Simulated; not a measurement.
Structure search for KSb

Theory: DFT PBE, scalar-relativistic, plane waves, PAW. All cells share a 420 eV cutoff and Γ-centred k meshes spaced at most about 0.3 Å⁻¹ (about 0.25 or finer for metals, 2π included). No spin polarisation.

The zero of energy is the elements' standard structures at the same level; no fitted shifts are applied.

All energies are static (0 K, no zero-point motion). Larger cells and other orderings weren't all tried, so the list isn't exhaustive. Spin–orbit coupling, which can matter for Sb, is left out. Kohn–Sham gaps at this level usually fall short of measured ones. The missing spin–orbit coupling can work the other way here.

Invented guesses and database cells were relaxed alike, and ends that match in structure were merged. ΔE counts from the first row. Coordination counts Sb atoms around K (those within 1.25 times the shortest such distance or 1.15 times the sum of covalent radii; a plus sign parts nearer from farther groups). The ends were matched against large subsets of the Crystallography Open Database and the Materials Project, so a missing match doesn't prove that a structure is unreported.

```
#                   reached from  type and space group  atoms  Å³/atom  coordination  ΔE (meV/atom)  gap on mesh (eV)  in databases
1     a cell as deposited in COD       P2_1/c (No. 14)     16     39.7         K 6+1              0              0.69           COD
2                CrB type (Cmcm)    CrB, Cmcm (No. 63)      4     40.3           K 7             28              0.00      no match
3                MnP type (Pnma)    MnP, Pnma (No. 62)      8     40.2           K 6             92              0.07      no match
4  ordered superstructure of bcc      P4/nmm (No. 129)      4     43.4           K 5            228              0.00      no match
```

The lowest: Space group P2_1/c (No. 14), monoclinic, a = 7.293 Å, b = 7.082 Å, c = 13.586 Å, β = 115.2°. K on its first site has 6 Sb at 3.58–3.76 Å, 2 K at 3.92–4.09 Å and 1 Sb at 4.26 Å; around K on its second site lie 6 Sb at 3.61–3.92 Å, 3 K at 3.92–4.09 Å and 1 Sb at 4.38 Å; Sb on its first site is surrounded by 2 Sb at 2.88–2.91 Å and 6 K at 3.58–3.72 Å; Sb on its second site has 2 Sb at 2.88–2.91 Å and 6 K at 3.59–3.92 Å. Its energy over the elements is −0.446 eV/atom. It is a structure that the Crystallography Open Database (COD) lists.

```cif
data_structure
_symmetry_space_group_name_H-M 'P 1'
_symmetry_Int_Tables_number 1
_cell_length_a 7.2935
_cell_length_b 7.0821
_cell_length_c 13.5863
_cell_angle_alpha 90.000
_cell_angle_beta 115.195
_cell_angle_gamma 90.000
_cell_volume 635.01
loop_
_atom_site_label
_atom_site_type_symbol
_atom_site_fract_x
_atom_site_fract_y
_atom_site_fract_z
_atom_site_occupancy
K1 K 0.22018 0.39934 0.33012 1
K2 K 0.77982 0.89934 0.16988 1
K3 K 0.77982 0.60066 0.66988 1
K4 K 0.22018 0.10066 0.83012 1
K5 K 0.24183 0.66698 0.03405 1
K6 K 0.75817 0.16698 0.46595 1
K7 K 0.75817 0.33302 0.96595 1
K8 K 0.24183 0.83302 0.53405 1
Sb1 Sb 0.32220 0.90046 0.28661 1
Sb2 Sb 0.67780 0.40046 0.21339 1
Sb3 Sb 0.67780 0.09954 0.71339 1
Sb4 Sb 0.32220 0.59954 0.78661 1
Sb5 Sb 0.32119 0.16686 0.12353 1
Sb6 Sb 0.67881 0.66685 0.37647 1
Sb7 Sb 0.67881 0.83315 0.87647 1
Sb8 Sb 0.32119 0.33315 0.62353 1
```

The second: Space group Cmcm (No. 63), orthorhombic, a = 5.585 Å, b = 12.521 Å, c = 4.613 Å. K has 7 Sb at 3.70–3.79 Å, 2 K at 4.06 Å and 6 K at 4.61–4.65 Å; around Sb lie 2 Sb at 2.92 Å and 7 K at 3.70–3.79 Å. Counting Sb atoms around K, the first has K 6+1 and the second has K 7. The first and the second both hold Sb–Sb chains. Cells relaxed within their symmetry can be saddle points. Some types were kept out of the candidates beforehand, so the set may lack a known form.
